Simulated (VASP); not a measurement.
# CsH (Pm-3m) in VASP: a series of runs, part 2 of 2

VASP 6.6.1.

## (3) Dielectric tensor, BLYP+D4

Contents of INCAR:

```
PREC     = Accurate       # precision mode
ENCUT    = 520            # plane-wave cutoff, eV
EDIFF    = 1E-8           # SCF threshold, eV
ISMEAR   = -1             # smearing method
SIGMA    = 0.1            # smearing width, eV
LREAL    = F              # projectors in reciprocal space
LASPH    = T              # aspherical terms in the spheres
NELM     = 100            # most SCF steps
ALGO     = Normal         # electronic algorithm
ISIF     = 2              # what is computed and relaxed
LWAVE    = F              # write WAVECAR
LCHARG   = F              # write CHGCAR
GGA      = B5             # functional
ALDAX    = 1.0          
AGGAX    = 1.0          
AGGAC    = 1.0          
ALDAC    = 0.0          
IVDW     = 13             # dispersion correction
VDW_S6   = 1.0          
VDW_S8   = 2.34076671   
VDW_A1   = 0.44488865   
VDW_A2   = 4.0933009    
LEPSILON = T              # dielectric tensor by DFPT
```

Contents of CsH.cif:

```cif
data_CsH
_cell_length_a 3.81840854
_cell_length_b 3.81840854
_cell_length_c 3.81840854
_cell_angle_alpha 90.00000000
_cell_angle_beta 90.00000000
_cell_angle_gamma 90.00000000
_space_group_name_H-M_alt 'Pm-3m'
_space_group_name_Hall '-P 4 2 3'
_space_group_IT_number 221
loop_
_space_group_symop_operation_xyz
'x,y,z'
'-x,-y,-z'
'-y,x,z'
'y,-x,-z'
'-x,-y,z'
'x,y,-z'
'y,-x,z'
'-y,x,-z'
'x,-y,-z'
'-x,y,z'
'-y,-x,-z'
'y,x,z'
'-x,y,-z'
'x,-y,z'
'y,x,-z'
'-y,-x,z'
'z,x,y'
'-z,-x,-y'
'z,-y,x'
'-z,y,-x'
'z,-x,-y'
'-z,x,y'
'z,y,-x'
'-z,-y,x'
'-z,x,-y'
'z,-x,y'
'-z,-y,-x'
'z,y,x'
'-z,-x,y'
'z,x,-y'
'-z,y,x'
'z,-y,-x'
'y,z,x'
'-y,-z,-x'
'x,z,-y'
'-x,-z,y'
'-y,z,-x'
'y,-z,x'
'-x,z,y'
'x,-z,-y'
'-y,-z,x'
'y,z,-x'
'-x,-z,-y'
'x,z,y'
'y,-z,-x'
'-y,z,x'
'x,-z,y'
'-x,z,-y'
loop_
_atom_site_label
_atom_site_type_symbol
_atom_site_symmetry_multiplicity
_atom_site_Wyckoff_symbol
_atom_site_fract_x
_atom_site_fract_y
_atom_site_fract_z
_atom_site_occupancy
Cs1 Cs 1 a 0.0000000000 0.0000000000 0.0000000000 1
H1 H 1 b 0.5000000000 0.5000000000 0.5000000000 1
```

Contents of KPOINTS:

```
regular mesh
0
Gamma
  7 7 7
```

Contents of POSCAR:

```
Cs H 
 1.0000000000000000
     3.8184085400000001    0.0000000000000000    0.0000000000000000
     0.0000000000000000    3.8184085400000001    0.0000000000000000
     0.0000000000000000    0.0000000000000000    3.8184085400000001
 Cs  H  
   1   1
Cartesian
  0.0000000000000000  0.0000000000000000  0.0000000000000000
  1.9092042700000000  1.9092042700000000  1.9092042700000000
```

Potentials or basis: VASP PAW PBE potentials, release 64 (Cs_sv, H).

Launch:

```bash
ase convert -i cif -o vasp CsH.cif POSCAR
cat potpaw_PBE.64/Cs_sv/POTCAR potpaw_PBE.64/H/POTCAR > POTCAR
mpirun -np 1 vasp_std > vasp.out
```

OUTCAR:

```text
PREC = Accurate
   ENCUT = 520
   EDIFF = 1E-8
   ISMEAR = -1
   LREAL = F
   LASPH = T
   NELM = 100
   ISIF = 2
   GGA = B5
   IVDW = 13
   LEPSILON = T

 ion  position               nearest neighbor table
   1  0.000  0.000  0.000-
   2  0.500  0.500  0.500-

  LATTYP: Found a simple cubic cell.
 ALAT       =     3.8184085400

  Lattice vectors:

 A1 = (   3.8184085400,   0.0000000000,   0.0000000000)
 A2 = (   0.0000000000,   3.8184085400,   0.0000000000)
 A3 = (   0.0000000000,   0.0000000000,   3.8184085400)

Analysis of symmetry for initial positions (statically):
=====================================================================
 Subroutine PRICEL returns:
 Original cell was already a primitive cell.

 Routine SETGRP: Setting up the symmetry group for a
 simple cubic supercell.

 Subroutine GETGRP returns: Found 48 space group operations
 (whereof 48 operations were pure point group operations)
 out of a pool of 48 trial point group operations.

The static configuration has the point symmetry O_h .

Analysis of symmetry for dynamics (positions and initial velocities):
=====================================================================
 Subroutine PRICEL returns:
 Original cell was already a primitive cell.

 Routine SETGRP: Setting up the symmetry group for a
 simple cubic supercell.

 Subroutine GETGRP returns: Found 48 space group operations
 (whereof 48 operations were pure point group operations)
 out of a pool of 48 trial point group operations.

The dynamic configuration has the point symmetry O_h .

 Subroutine INISYM returns: Found 48 space group operations
 (whereof 48 operations are pure point group operations),
 and found     1 'primitive' translations

----------------------------------------------------------------------------------------

                                     Primitive cell

  volume of cell :      55.6733

  direct lattice vectors                    reciprocal lattice vectors
     3.818408540  0.000000000  0.000000000     0.261889211  0.000000000  0.000000000
     0.000000000  3.818408540  0.000000000     0.000000000  0.261889211  0.000000000
     0.000000000  0.000000000  3.818408540     0.000000000  0.000000000  0.261889211

  length of vectors
     3.818408540  3.818408540  3.818408540     0.261889211  0.261889211  0.261889211

  position of ions in fractional coordinates (direct lattice)
     0.000000000  0.000000000  0.000000000
     0.500000000  0.500000000  0.500000000

  ion indices of the primitive-cell ions
   primitive index   ion index
                 1           1
                 2           2

----------------------------------------------------------------------------------------

 KPOINTS: regular mesh
[... 116 lines left out ...]
      4      -6.9021      2.00000
      5      -0.8702      2.00000
      6       4.4201      0.00000
      7       4.4201      0.00000
      8       8.1608      0.00000
      9      10.3629      0.00000
[... 217 lines left out ...]
 k-point    20 :       0.4286    0.4286    0.4286
  band No.  band energies     occupation
      1     -20.3777      2.00000
      2      -7.8517      2.00000
      3      -7.8389      2.00000
      4      -7.8389      2.00000
      5       0.7471      2.00000
      6       4.1058      0.00000
      7       4.1058      0.00000
      8       4.5770      0.00000
      9      11.0348      0.00000

  FORCE on cell =-STRESS in cart. coord.  units (eV):
  Direction    XX          YY          ZZ          XY          YZ          ZX
  --------------------------------------------------------------------------------------
  -------------------------------------------------------------------------------------
  Total       0.01081     0.01081     0.01081     0.00000     0.00000    -0.00000
  in kB       0.31110     0.31110     0.31110     0.00000     0.00000    -0.00000
  external pressure =        0.31 kB  Pullay stress =        0.00 kB

 VOLUME and BASIS-vectors are now :
 -----------------------------------------------------------------------------
  energy-cutoff  :      520.00
  volume of cell :       55.67
      direct lattice vectors                 reciprocal lattice vectors
     3.818408540  0.000000000  0.000000000     0.261889211  0.000000000  0.000000000
     0.000000000  3.818408540  0.000000000     0.000000000  0.261889211  0.000000000
     0.000000000  0.000000000  3.818408540     0.000000000  0.000000000  0.261889211

 POSITION                                       TOTAL-FORCE (eV/Angst)
 -----------------------------------------------------------------------------------
      0.00000      0.00000      0.00000         0.000000      0.000000      0.000000
      1.90920      1.90920      1.90920         0.000000      0.000000      0.000000
 -----------------------------------------------------------------------------------
    total drift:                                0.000000      0.000000      0.000000

  FREE ENERGIE OF THE ION-ELECTRON SYSTEM (eV)
  ---------------------------------------------------
  free  energy   TOTEN  =        -4.8298915671 eV

  energy  without entropy=       -4.8298915384  energy(sigma->0) =       -4.82989155

 HEAD OF MICROSCOPIC STATIC DIELECTRIC TENSOR (INDEPENDENT PARTICLE, excluding Hartree and local field effects)
 ------------------------------------------------------
           3.615264     0.000000    -0.000000
           0.000000     3.615264     0.000000
          -0.000000    -0.000000     3.615264
 ------------------------------------------------------

 Free energy of the ion-electron system (eV)
  ---------------------------------------------------
  ---------------------------------------------------
  free energy    TOTEN  =        -0.43861785 eV

  energy without entropy =       -0.43861785

------------------------ aborting loop because EDIFF is reached ----------------------------------------

  DFT-D4 for vdW energy calculation

  Edisp (eV):   -0.71228
[... 7 lines left out ...]
  Edisp (eV):   -0.71228

--------------------------------------- Ionic step        3  -------------------------------------------

 Free energy of the ion-electron system (eV)
  ---------------------------------------------------
  ---------------------------------------------------
  free energy    TOTEN  =        -0.43861789 eV

  energy without entropy =       -0.43861789

------------------------ aborting loop because EDIFF is reached ----------------------------------------

  DFT-D4 for vdW energy calculation

  Edisp (eV):   -0.71228

 PIEZOELECTRIC TENSOR FIELD DIRECTION 3  (e Angst)
 -----------------------------------------------------------------------------
    -0.00217  0.00000  0.00000           (  0.00001  0.00000  0.00000)
     0.00000 -0.00217 -0.00000           (  0.00000  0.00001  0.00000)
     0.00000  0.00000  0.00105           (  0.00000  0.00000  0.00002)

 PIEZOELECTRIC TENSOR FIELD DIRECTION 3  (C/m^2)
 -----------------------------------------------------------------------------
    -0.00062  0.00000  0.00000
     0.00000 -0.00062 -0.00000
     0.00000  0.00000  0.00030

 MACROSCOPIC STATIC DIELECTRIC TENSOR (including local field effects in DFT)
 ------------------------------------------------------
           3.464672     0.000000     0.000000
           0.000000     3.464672     0.000000
          -0.000000     0.000000     3.464672
 ------------------------------------------------------

 PIEZOELECTRIC TENSOR (including local field effects)  for field in x, y, z        (e  Angst)
          XX          YY          ZZ          XY          YZ          ZX
  --------------------------------------------------------------------------------
  x     0.00000     0.00000     0.00000     0.00000     0.00000     0.00000
  y     0.00000     0.00000     0.00000     0.00000     0.00000     0.00000
  z     0.00000     0.00000     0.00000     0.00000     0.00000     0.00000

 PIEZOELECTRIC TENSOR (including local field effects)  for field in x, y, z        (C/m^2)
          XX          YY          ZZ          XY          YZ          ZX
  --------------------------------------------------------------------------------
  x     0.00000     0.00000     0.00000     0.00000     0.00000     0.00000
  y     0.00000     0.00000     0.00000     0.00000     0.00000     0.00000
  z     0.00000     0.00000     0.00000     0.00000     0.00000     0.00000

 BORN EFFECTIVE CHARGES (including local field effects) (in |e|, cummulative output)
 ---------------------------------------------------------------------------------
 ion    1
    1     1.18990    -0.00000     0.00000
    2     0.00000     1.18990     0.00000
    3     0.00000     0.00000     1.18990
 ion    2
    1    -1.18990     0.00000    -0.00000
    2    -0.00000    -1.18990    -0.00000
    3    -0.00000    -0.00000    -1.18990
```

It took 2.2 min on 1 thread of Intel Xeon 6975P-C (Granite Rapids), shared host; peak memory 0.18 GiB.

What came out:

```
Band gap on the k mesh                  : 3.23 eV, indirect (least direct gap 3.31 eV)
Electronic dielectric tensor (diagonal) : 3.46
Born charges (mean of the diagonal)     : Cs +1.19; H -1.19 e
Dispersion energy per atom              : -0.356 eV
```

Electronic dielectric tensor:
```
3.46 0.00 0.00
0.00 3.46 0.00
0.00 0.00 3.46
```

Born effective charge tensors (e):
atom 1, Cs
```
1.19 0.00 0.00
0.00 1.19 0.00
0.00 0.00 1.19
```
atom 2, H
```
-1.19  0.00  0.00
 0.00 -1.19  0.00
 0.00  0.00 -1.19
```

Caveat: the PAW data sets were made with another functional, which shifts forces and pressure a little; spin-orbit coupling is left out, which moves the levels of the heavy elements; an odd mesh through Γ misses points on the zone boundary, where band edges often lie.
